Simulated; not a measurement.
Input and command of a calculation (plane waves; scalar-relativistic PAW potentials unless the input names others):

```yaml
crystal:
  lattice:
    - [0.0, 2.3467229197, 2.3467229197]
    - [2.172003435, 0.1747194848, 2.172003435]
    - [2.3467229197, 2.3467229197, 0.0]
  atoms:
    - { symbol: Al, position: [-0.007930659, 0.0237919769, -0.007930659] }
    - { symbol: "N", position: [0.757930659, 0.7262080231, 0.757930659] }
basis:
  ecutwfc: "50 eV"
kpoints:
  mp_grid: { grid: [10, 10, 10] }
hamiltonian:
  xc: pbesol
scf:
  occupations: { method: gaussian, width: 0.02 }
  max_iter: 60
output:
  forces: true
  eigenvalues: true
  stress: true
```

```bash
dft run input.yaml --threads 1 --pin off --max-ram 1331MiB --backend cpu --events-out ev --progress --plain --runs-dir out
```

Abridged log:
```
Basis set: ecut = 50 eV, 15 PW (Γ), exchange–correlation on 16×16×16 points (8 copies of the dense FFT grid, shifted against one another)
Bands: 8, of which v1, the nominal top of the filled ones, is band 4 counted from 1 (3 counted from 0)
Symmetry: 6 space group operations
k-points: 116 of 1000 (time reversal used)
SCF iter   1: F=—  HF=-875.114202 eV  |F-HF|=—  |Δ(HF+E_count)|=         —  Δρ=3.93e-1  dr2=3.69e1  ethr=1.77e-3  ⟨swp⟩=1.0  Hψ=2121  notcnv=0
SCF iter   2: F=—  HF=-855.120742 eV  |F-HF|=—  |Δ(HF+E_count)|=    2.00e1  Δρ=1.61e-1  dr2=4.26e0  ethr=1.77e-3  ⟨swp⟩=2.4  Hψ=2750  notcnv=0  defer=13
SCF iter   3: F=—  HF=-852.549819 eV  |F-HF|=—  |Δ(HF+E_count)|=    2.57e0  Δρ=3.14e-2  dr2=1.12e-1  ethr=1.77e-3  ⟨swp⟩=2.3  Hψ=2121  notcnv=0  defer=12
SCF iter   4: F=—  HF=-852.515570 eV  |F-HF|=—  |Δ(HF+E_count)|=   3.42e-2  Δρ=2.53e-3  dr2=1.76e-3  ethr=1.41e-3  ⟨swp⟩=1.1  Hψ=1513  notcnv=0  defer=1
SCF iter   5: F=—  HF=-852.515043 eV  |F-HF|=—  |Δ(HF+E_count)|=   5.27e-4  Δρ=2.05e-4  dr2=1.45e-5  ethr=2.20e-5  ⟨swp⟩=1.5  Hψ=1037  notcnv=0  defer=1
SCF iter   6: F=—  HF=-852.486881 eV  |F-HF|=—  |Δ(HF+E_count)|=   2.82e-2  Δρ=8.59e-5  dr2=1.40e-6  ethr=1.82e-7  ⟨swp⟩=2.1  Hψ=1338  notcnv=0  defer=1
SCF iter   7: F=—  HF=-852.486881 eV  |F-HF|=—  |Δ(HF+E_count)|=   3.72e-7  Δρ=4.42e-5  dr2=3.52e-7  ethr=1.74e-8  ⟨swp⟩=1.0  Hψ=928  notcnv=0  defer=1
SCF iter   8: F=-852.486881 eV  HF=-852.486881 eV  |F-HF|=1.21e-8  |Δ(HF+E_count)|=   8.20e-8  Δρ=1.28e-5  dr2=3.76e-8  ethr=1.25e-9  ⟨swp⟩=4.4  Hψ=3720  notcnv=0
SCF 1 converged in 8 iterations: F = -852.486881 eV  dr2 = 3.76e-8
SCF converged after 8 iterations
Free energy (F): -852.486881 eV
Harris-Foulkes:  -852.486881 eV  (|F-HF|=1.21e-8)
Internal energy: -852.486881 eV  (E = F + TS)
E sigma→0 (E₀):  -852.486881 eV
Fermi energy:    11.048890 eV
--- Forces (eV/Å), atoms counted from 1 ---
  atom   1  Al   -11.09409365    11.09409365   -11.09409365
  atom   2  N     11.09879799   -11.09879799    11.09879799
--- Stress (GPa, compression-positive) ---
      141.750234     -68.718663      68.718663
      -68.718663     141.750234     -68.718663
       68.718663     -68.718663     141.750234
  P = ⅓ Tr σ = 141.7502 GPa (1417.502 kbar)
```

Problem. What should be changed?

Solution. The fault is a cutoff far too low (basis.ecutwfc: 420 → "50 eV", the first being the value of the sound run). Setting it back cures it. The log, from which this was withheld above, says: «Warning: basis.ecutwfc = 50 eV is below the records' recommended 420 eV, and the density's cutoff is lower with it unless basis.ecutrho_ratio is high enough to keep the records' density cutoff: compare with a run at a higher cutoff» The run converged all the same, with an energy at zero smearing 26.4 eV/atom above the reference's, pressure 141.75 GPa, largest force 19.224 eV/Å, gap on the mesh 0.47 eV, so convergence alone doesn't show that an input is right. A reference run from the same start on usual settings converged with pressure -4.18 GPa, largest force 4.347 eV/Å, gap on the mesh 3.14 eV.

Of two timed runs behind this (inputs of 2 atoms), the shorter needed 0.34 s of wall time and the longer 0.99 s, on one thread (processor not recorded). Among them: PBEsol single point, 0.99 s. The program was a development build.
